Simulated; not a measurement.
SnAs: experiment and calculation

**Experimental background.**

From “Electronic Band Structure and Superconducting Properties of SnAs”, 2019, arxiv:1910.07426, for a bulk crystal of SnAs: lattice constant a 5.72513 ± 0.00004 Å.

The calculation below tries to reproduce these values; the comparison stands at the end.

All numbers below come from DFT PBE, scalar-relativistic, plane waves, PAW.

Plane waves to 420 eV, a k mesh through Γ of 16×16×16 on the computed 2-atom cell and Gaussian smearing (0.10 eV); no spin polarisation.

Relaxed structure:

```xyz
2
Lattice="0.0000 2.9022 2.9022 2.9022 0.0000 2.9022 2.9022 2.9022 0.0000" Properties=species:S:1:pos:R:3 pbc="T T T"
Sn    0.0000    0.0000    0.0000
As    2.9022    2.9022    2.9022
```

| Quantity | Value |
| --- | --- |
| Space group | Fm-3m (No. 225) |
| Volume per atom | 24.45 Å³ |
| Formation energy from the elements' standard states (uncorrected) | -0.058 eV/atom |
| Kohn–Sham band gap | none (metal) |
| Density of states at the Fermi level | 0.7 states/eV per cell |
| Orbital (Löwdin) character within 0.5 eV of the Fermi level | As 4p 48 %, Sn 5p 28 %, Sn 5s 18 % |
| Bader charge by site (e) | Sn (1 in the cell) 0.66, As (1 in the cell) -0.66 |

A measured lattice constant a of SnAs is 5.72513 Å (quoted in “Electronic Band Structure and Superconducting Properties of SnAs”, 2019, arxiv:1910.07426); the calculated 5.804 Å exceeds it by 1.4 %. The calculation is for 0 K without zero-point motion.

It was relaxed from a cell as deposited in COD. Löwdin shares on free-atom orbitals overweight diffuse shells.

Wall-clock times with 2 atoms in the input, where recorded: PBE single point, 25 s; PBE cell relaxation, 27 s. They ran on one thread of Arm Neoverse V2. Launch command: `dft run input.yaml --threads 1 --pin off --max-ram 2560MiB --backend cpu --events-out ev --progress --plain --runs-dir out`. Each time covers all that its run computed. The hosts were shared, so the times are rough. The program was a development build.
